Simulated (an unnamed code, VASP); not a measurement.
**CdBrCl in two plane-wave programs**

Aim: how closely do two programs agree when they are given the same cell, functional and k mesh? The cell is taken from a series of runs on this material, whose earlier steps may have relaxed, scaled, displaced or heated it; both programs get it as it stands.

Program: the unnamed code. Level of theory: plane waves, with VASP 6.6.1 beside it; PBE. Results are calculated unless marked as measured.

## Step 1: The starting structure

The cell holds 3 atoms: 1 Cd, 1 Br and 1 Cl. Its edges and angles: a = 4.209 Å, b = 4.091 Å, c = 29.704 Å, α = 90.0°, β = 90.0°, γ = 89.9°. As first built, before any earlier steps moved the atoms or strained the cell (in the runner's words): the Cl of the upper face replaced by Br in a single layer of CdCl2. Vacuum lies along c.

## Step 2: unnamed code: single point, PBE

The unnamed code runs on its default PAW (the set named soft_2) files.

With cell and atoms fixed, the geometry can't cause a difference; cores, projectors, grids and the points listed under the comparison can.

Contents of input.yaml:

```yaml
crystal:
  lattice:
    - [4.2091426888, -0.0005954282, 0.0]
    - [0.0061076054, 4.0914454267, 0.0]
    - [0.0, 0.0, 29.7041433224]
  atoms:
    - { symbol: Cd, position: [0.0054672621, 0.504506345, 0.3153120277] }
    - { symbol: Br, position: [0.5054296553, 0.5038228297, 0.3691252707] }
    - { symbol: Cl, position: [0.0052770026, 0.0044237353, 0.266053786] }
  periodic: [true, true, false]
kpoints:
  mp_grid: { grid: [5, 6, 1] }
scf:
  occupations: { method: fixed }
hamiltonian:
  xc: pbe
  pseudopotentials: { kind: paw }
output:
  optics:
    e_range: [0, 15]
    de: 0.05
    sigma: 0.15
    nscf_kmesh: { grid: [13, 13, 1] }
    kdotp_interpolation: "off"
    bands: { spectra_wanted_up_to: 15 }
```

Launch:

```console
dft run input.yaml --threads 4 --pin off --max-ram 8192MiB --backend cpu --events-out ev --progress --plain --runs-dir out
```

Numbers of over 12 decimals in the logs are rounded to 6 here.

Output:

```text
Engine: dft, aarch64-unknown-linux-gnu
Pseudopotentials: kind: paw
Pseudopotential: Cd, paw, valence charge 20, recommended cutoff 420 eV (normal), Cd.paw
Pseudopotential: Br, paw, valence charge 7, recommended cutoff 420 eV (normal), Br.paw
Pseudopotential: Cl, paw, valence charge 7, recommended cutoff 420 eV (normal), Cl.paw
Functional definition: PBE
  parameter kappa = 0.804
  parameter beta = 0.066725
  exchange = pbe_x(kappa = kappa, mu = beta*pi^2/3)
  correlation = pbe_c(beta = beta)
Crystal: 3 atoms, lattice volume = 511.549 Å³
Basis set: ecut = 420 eV, 9957 PW (Γ)
Bands: 21, of which v1, the nominal top of the filled ones, is band 17 counted from 1 (16 counted from 0)
Symmetry: 1 space group operations
Space group: P1 (ITA 1), of the structure as read, at distance tolerance 8.0e-5 Å
k-points: 16 of 30 (time reversal used)
Non-local potential: Cd, projectors of the file, l = 0: 3, l = 1: 2, l = 2: 2, l = 3: 1
Non-local potential: Br, projectors of the file, l = 0: 2, l = 1: 2, l = 2: 2
Non-local potential: Cl, projectors of the file, l = 0: 2, l = 1: 2, l = 2: 2
PAW form: soft (Blöchl's): semilocal exchange-correlation on the pseudo side does not see the compensation charge
PAW one-centre angular grid: Cd, 590 points (default); XC on 64 Gauss nodes
PAW one-centre angular grid: Br, 110 points (default); XC on 64 Gauss nodes
PAW one-centre angular grid: Cl, 110 points (default); XC on 64 Gauss nodes
Initial density: superposition of atomic densities (neutral atoms: chi_scale 0, normalization atom), corrected by the library's trained network
Initial wavefunctions: pseudopotential atomic-orbital guess
Functional: x = pbe(κ = 0.804, μ = 0.219515), c = pbe(β = 0.066725)
SCF iter   1: F=—  HF=-12120.006357 eV  |F-HF|=—  |Δ(HF+E_count)|=         —  Δρ=3.75e-4  dr2=3.15e-3  ethr=1.77e-3  ⟨swp⟩=7.6  Hψ=1886  notcnv=0  defer=32
preconditioner: auto → Resta (q_TF=auto, 1.736 Å⁻¹)  ε∞=1.5  [insulator: Δε(μ)=3.052 eV  Ē_g=11.726 eV  n_scr=48 (ndim 8)  ℏωp=8.4 eV  f_vac=0.789  ε∞_Penn≈1.5  vacuum switching on, ρ_ref=1.0e-2 e/Å³]
SCF iter   2: F=—  HF=-12120.007616 eV  |F-HF|=—  |Δ(HF+E_count)|=   1.26e-3  Δρ=2.63e-4  dr2=1.13e-3  ethr=9.27e-6  ⟨swp⟩=4.9  Hψ=1078  notcnv=0  defer=32
SCF iter   3: F=—  HF=-12120.007581 eV  |F-HF|=—  |Δ(HF+E_count)|=   3.51e-5  Δρ=1.02e-4  dr2=7.33e-5  ethr=3.31e-6  ⟨swp⟩=3.1  Hψ=474  notcnv=0  defer=32
SCF iter   4: F=—  HF=-12120.007990 eV  |F-HF|=—  |Δ(HF+E_count)|=   4.09e-4  Δρ=5.37e-5  dr2=2.27e-5  ethr=2.16e-7  ⟨swp⟩=3.6  Hψ=698  notcnv=0  defer=32
SCF iter   5: F=—  HF=-12120.007996 eV  |F-HF|=—  |Δ(HF+E_count)|=   6.28e-6  Δρ=1.90e-5  dr2=2.00e-6  ethr=6.67e-8  ⟨swp⟩=2.1  Hψ=468  notcnv=0  defer=32
SCF iter   6: F=—  HF=-12120.007985 eV  |F-HF|=—  |Δ(HF+E_count)|=   1.10e-5  Δρ=6.29e-6  dr2=2.90e-7  ethr=5.89e-9  ⟨swp⟩=2.7  Hψ=703  notcnv=0  defer=32
SCF iter   7: F=—  HF=-12120.007985 eV  |F-HF|=—  |Δ(HF+E_count)|=   3.13e-8  Δρ=2.42e-6  dr2=2.46e-8  ethr=8.52e-10  ⟨swp⟩=2.6  Hψ=598  notcnv=0  defer=32
SCF iter   8: F=—  HF=-12120.007985 eV  |F-HF|=—  |Δ(HF+E_count)|=   1.18e-8  Δρ=6.82e-7  dr2=2.13e-9  ethr=7.25e-11  ⟨swp⟩=2.6  Hψ=600  notcnv=0  defer=32
SCF iter   9: F=—  HF=-12120.007985 eV  |F-HF|=—  |Δ(HF+E_count)|=   1.70e-9  Δρ=1.01e-7  dr2=4.87e-11  ethr=6.25e-12  ⟨swp⟩=3.1  Hψ=750  notcnv=0  defer=32
SCF iter  10: F=-12120.007985 eV  HF=-12120.007985 eV  |F-HF|=2.55e-11  |Δ(HF+E_count)|=  6.37e-11  Δρ=3.16e-8  dr2=3.89e-12  ethr=1.00e-12  ⟨swp⟩=20.7  Hψ=2147  notcnv=0
SCF 1 converged in 10 iterations: F = -12120.007985 eV  dr2 = 3.89e-12
  greatest PAW one-centre occupation: 1.000 electrons in one spin orbital (limit 2), on the Cd atom at site 0 (counted from 0), in its partial waves of l = 0
NSCF: frozen V_eff on 85 k-points
NSCF: frozen V_eff on 1 k-points
[...]
SCF converged after 10 iterations
Free energy (F): -12120.007985 eV
Harris-Foulkes:  -12120.007985 eV  (|F-HF|=2.55e-11)
Internal energy: -12120.007985 eV  (E = F + TS)
E sigma→0 (E₀):  -12120.007985 eV
Fermi energy:    -7.260234 eV
--- Per-component energies (eV) ---
  E_band       = -957.513852
  E_kinetic    = 797.147982
  E_local      = -42236.052883  (includes V_loc(G=0)·N_el)
  E_nonlocal   = 133.419856
  E_hartree    = 20671.601915
  E_xc         = -546.459680
  E_vxc        = -444.607615  (∫ρ·V_xc dr)
  E_paw        = -6990.506294  (= ΣΔE_a)
  E_vpaw       = -550.625160  (= ΣTr[D̂ρ^β])
  E_aug_tail   = 0.000104  (compensation charges beyond the density's cutoff)
  E_ewald      = 16050.841013
  E_smearing   = -0.000000  (= −TS)
  E_closure    = -0.000000  (closes the sum)
  Σ components = -12120.007985   (vs F -12120.007985, Δ=0.00e0)
--- Band table (eV; the first three rows and the last of 16) ---
  k-point 0: bands = [... 13 lower, -8.5161, -7.9651, -7.7097, -7.3316, -4.2470, -1.9910 (-1.9910°), -0.4136, -0.1412]
  k-point 1: bands = [... 13 lower, -8.4248, -7.9903, -7.7263, -7.6161, -3.9016, -1.4979 (-1.4979°), -0.1921, -0.0967]
  k-point 2: bands = [... 13 lower, -8.2019, -8.1586, -7.9774, -7.7976, -3.4028, -0.6446 (-0.6446°), -0.1123, 0.4157]
  k-point 15: bands = [... 13 lower, -8.8727, -8.4125, -8.0645, -7.5374, -2.9415, -0.6108, 0.1431, 0.7076]
  ° read free of the cell's end (the report's vacuum.weakly_bound_levels)
```

Wall time 3.2 min (4 threads of Arm Neoverse V1, shared host); peak memory 3 GiB.

## Step 3: VASP: single point, PBE

The same cell, functional and mesh now go to VASP, with its own data sets.

Lines of VASP's logs that name or quote its potential files are left out.

Contents of INCAR:

```
  ALGO = Normal
  DIPOL = 0.5 0.5 0.317
  EDIFF = 1E-6
  ENCUT = 520
  GGA = PE
  IDIPOL = 3
  ISIF = 2
  ISMEAR = 0
  LASPH = True
  LCHARG = False
  LDIPOL = True
  LREAL = False
  LWAVE = False
  NBANDS = 20
  NELM = 80
  PREC = Accurate
  SIGMA = 0.01
```

Contents of POSCAR:

```
CdBrCl
1.0
    4.2091426888     -0.0005954282      0.0000000000
    0.0061076054      4.0914454267      0.0000000000
    0.0000000000      0.0000000000     29.7041433224
Cd Br Cl
1 1 1
Direct
    0.0054672621      0.5045063450      0.3153120277
    0.5054296553      0.5038228297      0.3691252707
    0.0052770026      0.0044237353      0.2660537860
```

Contents of KPOINTS:

```
k-points
0
Gamma
  5 6 1
```

PAW data sets: Cd, Br and Cl (PBE family, release 64).

Launch:

```console
mpirun -np 1 vasp_std > vasp.out
```

Output:

```text
[banner, memory and clock lines left out]
POSCAR found type information on POSCAR CdBrCl
 POSCAR found :  3 types and       3 ions
 LDA part: xc-table for (Slater+PW92), standard interpolation
 POSCAR, INCAR and KPOINTS ok, starting setup
 FFT: planning ... GRIDC
 FFT: planning ... GRID_SOFT
 FFT: planning ... GRID
 WAVECAR not read
 entering main loop
N       E                     dE             d eps       ncg     rms          rms(c)
DAV:   1     0.231733745457E+03    0.23173E+03   -0.78108E+03   640   0.880E+02
DAV:   2     0.281543716232E+02   -0.20358E+03   -0.19659E+03   912   0.192E+02
DAV:   3    -0.679809769067E+01   -0.34952E+02   -0.34828E+02   760   0.912E+01
DAV:   4    -0.775184320991E+01   -0.95375E+00   -0.95314E+00   796   0.170E+01
DAV:   5    -0.776207927563E+01   -0.10236E-01   -0.10236E-01   856   0.175E+00    0.693E+00
DAV:   6    -0.712645603101E+01    0.63562E+00   -0.12174E+00   868   0.120E+01    0.586E+00
DAV:   7    -0.707129158309E+01    0.55164E-01   -0.54350E-01   796   0.463E+00    0.237E+00
DAV:   8    -0.706749783975E+01    0.37937E-02   -0.10591E-01   780   0.337E+00    0.562E-01
DAV:   9    -0.706657840305E+01    0.91944E-03   -0.75332E-03   780   0.107E+00    0.200E-01
DAV:  10    -0.706734523930E+01   -0.76684E-03   -0.15004E-03   748   0.246E-01    0.553E-02
DAV:  11    -0.706766460529E+01   -0.31937E-03   -0.28442E-04   796   0.189E-01    0.468E-02
DAV:  12    -0.706806281944E+01   -0.39821E-03   -0.15454E-04   764   0.678E-02    0.175E-02
DAV:  13    -0.706818596147E+01   -0.12314E-03   -0.19418E-05   848   0.218E-02    0.122E-02
DAV:  14    -0.706842196113E+01   -0.23600E-03   -0.45087E-05   792   0.277E-02    0.509E-03
DAV:  15    -0.706852952244E+01   -0.10756E-03   -0.16589E-05   808   0.179E-02    0.358E-03
DAV:  16    -0.706862007432E+01   -0.90552E-04   -0.19075E-05   780   0.163E-02    0.417E-03
DAV:  17    -0.706863788516E+01   -0.17811E-04   -0.14534E-06   716   0.449E-03    0.140E-03
DAV:  18    -0.706864814901E+01   -0.10264E-04   -0.68468E-07   656   0.362E-03    0.155E-03
DAV:  19    -0.706865097698E+01   -0.28280E-05   -0.79517E-08   660   0.186E-03    0.332E-04
DAV:  20    -0.706865259255E+01   -0.16156E-05   -0.13666E-07   648   0.160E-03    0.439E-04
DAV:  21    -0.706865308129E+01   -0.48875E-06   -0.16134E-08   676   0.116E-03
   1 F= -.70686531E+01 E0= -.70686531E+01  d E =-.298935E-54
```

From OUTCAR (step 3):

```text
 ion  position               nearest neighbor table
   1  0.005  0.505  0.315-   3 2.51   3 2.52   2 2.64   2 2.64
   2  0.505  0.504  0.369-   1 2.64   1 2.64
   3  0.005  0.004  0.266-   1 2.51   1 2.52

----------------------------------------------------------------------------------------

  volume of cell :     511.5493

  direct lattice vectors                    reciprocal lattice vectors
     4.209142689 -0.000595428  0.000000000     0.237578021 -0.000354650  0.000000000
     0.006107605  4.091445427  0.000000000     0.000034575  0.244412349  0.000000000
     0.000000000  0.000000000 29.704143322     0.000000000  0.000000000  0.033665337

 Following reciprocal coordinates:
            Coordinates               Weight
  0.000000  0.000000  0.000000      1.000000
  0.200000 -0.000000  0.000000      2.000000
  0.400000 -0.000000  0.000000      2.000000
 -0.000000  0.166667  0.000000      2.000000
  0.200000  0.166667  0.000000      2.000000
  0.400000  0.166667  0.000000      2.000000
 -0.400000  0.166667  0.000000      2.000000
 -0.200000  0.166667  0.000000      2.000000
  0.000000  0.333333  0.000000      2.000000
  0.200000  0.333333  0.000000      2.000000
  0.400000  0.333333  0.000000      2.000000
 -0.400000  0.333333  0.000000      2.000000
 -0.200000  0.333333  0.000000      2.000000
  0.000000  0.500000  0.000000      1.000000
  0.200000  0.500000  0.000000      2.000000
  0.400000  0.500000  0.000000      2.000000
   k-points           NKPTS =     16   k-points in BZ     NKDIM =     16   number of bands    NBANDS=     20
   number of dos      NEDOS =    301   number of ions     NIONS =      3
   total plane-waves  NPLWV = 215040
   dimension x,y,z NGX =    32 NGY =   30 NGZ =  224
   dimension x,y,z NGXF=    64 NGYF=   60 NGZF=  448
   ions per type =               1   1   1
   NGX,Y,Z   is equivalent  to a cutoff of  12.64, 12.19, 12.54 a.u.
[...]
band No.  band energies     occupation
      1     -19.5956      2.00000
      2     -19.2455      2.00000
      3     -13.0797      2.00000
      4     -12.9357      2.00000
      5     -12.8045      2.00000
      6     -12.7564      2.00000
      7     -12.7187      2.00000
      8      -9.4010      2.00000
      9      -7.9669      2.00000
     10      -7.7223      2.00000
     11      -7.2663      2.00000
     12      -6.9157      2.00000
     13      -6.3859      2.00000
     14      -1.7858      0.00000
     15       0.5424      0.00000
     16       1.3053      0.00000
     17       1.8644      0.00000
     18       2.2334      0.00000
     19       2.5680      0.00000
     20       2.7697      0.00000

 k-point     8 :      -0.2000    0.1667    0.0000
  band No.  band energies     occupation
      1     -19.6298      2.00000
      2     -19.2876      2.00000
      3     -13.0934      2.00000
      4     -13.0127      2.00000
      5     -12.8339      2.00000
      6     -12.7856      2.00000
      7     -12.7630      2.00000
      8      -8.9795      2.00000
      9      -7.8287      2.00000
     10      -7.6211      2.00000
     11      -7.0093      2.00000
     12      -6.7827      2.00000
     13      -6.4316      2.00000
     14      -2.2103      0.00000
     15       0.3871      0.00000
     16       0.8011      0.00000
     17       1.2861      0.00000
     18       1.6523      0.00000
     19       1.8816      0.00000
     20       2.0313      0.00000

 k-point     9 :       0.0000    0.3333    0.0000
  band No.  band energies     occupation
      1     -19.5961      2.00000
      2     -19.2806      2.00000
      3     -13.0506      2.00000
      4     -13.0238      2.00000
      5     -12.7913      2.00000
      6     -12.7819      2.00000
      7     -12.7225      2.00000
      8      -9.3876      2.00000
      9      -8.0863      2.00000
     10      -7.0545      2.00000
     11      -7.0081      2.00000
     12      -6.8258      2.00000
     13      -6.6496      2.00000
     14      -2.2502      0.00000
     15       0.5103      0.00000
     16       1.0468      0.00000
     17       1.5694      0.00000
     18       2.0917      0.00000
     19       2.1527      0.00000
     20       2.5907      0.00000

 k-point    10 :       0.2000    0.3333    0.0000
  band No.  band energies     occupation
      1     -19.5793      2.00000
      2     -19.2522      2.00000
      3     -13.0266      2.00000
      4     -12.9649      2.00000
      5     -12.8118      2.00000
      6     -12.7701      2.00000
      7     -12.7074      2.00000
      8      -9.3758      2.00000
      9      -8.0457      2.00000
     10      -7.4793      2.00000
     11      -7.1386      2.00000
     12      -6.9261      2.00000
     13      -6.7889      2.00000
     14      -1.6654      0.00000
     15       0.7292      0.00000
     16       1.0295      0.00000
     17       1.4068      0.00000
     18       2.2026      0.00000
     19       2.4170      0.00000
     20       2.5032      0.00000

------------------------ aborting loop because EDIFF is reached ----------------------------------------

 vacuum level on the upper side and lower side of the slab       (xc-potential included)        -0.270        -0.050

  FORCE on cell =-STRESS in cart. coord.  units (eV):
  Direction    XX          YY          ZZ          XY          YZ          ZX
  --------------------------------------------------------------------------------------
  augment     6.17991     6.27053     6.28628     0.00128    -0.00158     0.00053
  -------------------------------------------------------------------------------------
  Total        0.0689204      0.1018692      0.1107040     -0.0006011      0.0007955      0.0002301
  in kB        0.2158595      0.3190552      0.3467259     -0.0018826      0.0024916      0.0007208
  external PRESSURE =       0.2938802 kB  Pullay stress =       0.0000000 kB

 VOLUME and BASIS-vectors are now :
 -----------------------------------------------------------------------------
  energy-cutoff  :      520.00
  volume of cell :      511.55
      direct lattice vectors                 reciprocal lattice vectors
     4.209142689 -0.000595428  0.000000000     0.237578021 -0.000354650  0.000000000
     0.006107605  4.091445427  0.000000000     0.000034575  0.244412349  0.000000000
     0.000000000  0.000000000 29.704143322     0.000000000  0.000000000  0.033665337

 POSITION                                       TOTAL-FORCE (eV/Angst)
 -----------------------------------------------------------------------------------
      0.02609      2.06416      9.36607        -0.000950      0.000100     -0.000730
      2.13050      2.06106     10.96455         0.000436      0.000304      0.040634
      0.02224      0.01810      7.90290         0.000515     -0.000404     -0.039904
 -----------------------------------------------------------------------------------
    total drift:                               -0.000346      0.000242     -0.000026

  FREE ENERGIE OF THE ION-ELECTRON SYSTEM (eV)
  ---------------------------------------------------
  free  energy   TOTEN  =        -7.0686530813 eV

  energy  without entropy=       -7.0686530813  energy(sigma->0) =       -7.06865308

 vacuum level on the upper side and lower side of the slab         0.883         1.110

[... 6 further parts left out ...]
```

## Step 4: Comparison

Known differences besides the potentials themselves: fixed occupations in the unnamed code, narrow Gaussian smearing in VASP; the unnamed code cuts the interaction across the vacuum, VASP repeats the sheet with a dipole correction (LDIPOL); the data sets hold 34 valence electrons in the unnamed code (on its default PAW (the set named soft_2) files) and 26 in VASP; the cutoff is 420 eV in the unnamed code and 520 eV in VASP. Total energies have different zeros and are not compared.

The two programs side by side:

| quantity | unnamed code | VASP | difference |
| --- | --- | --- | --- |
| gap on the k mesh (eV) | 3.013 | 3.017 | -0.004 |

A gap on the mesh is an upper bound, since the band edges may lie between its points. Where the cell holds vacuum, a pressure given here is an average over it and none of the material.

## Step 5: Results

| Property | Result |
| --- | --- |
| difference in gap on the k mesh (single point, PBE) | -0.0040 eV |

The difference in gap on the k mesh is -0.0040 eV (single point, PBE), within the 0.08 eV picked in this series as the mark of a large difference. The data sets hold unlike numbers of valence electrons (34 in the unnamed code and 26 in VASP), so part of the differences may come from the potentials. How closely two codes agree says nothing of how well the functional describes the real material.

[Lines on the potential files, build, host, timing and source positions are cut from VASP's logs without a mark.]

[Logs are printed without paths, hosts, clocks, repeated set-up lines and the standing remarks that a program may print on its own settings, such as how far it seeks lower states.]

[Hosts, paths, dates, database ids (printed as entryN), source tags and the programs' standing remarks are cut or masked in the printed files.]

[VASP runs that did not converge can be left out without a line of their own.]
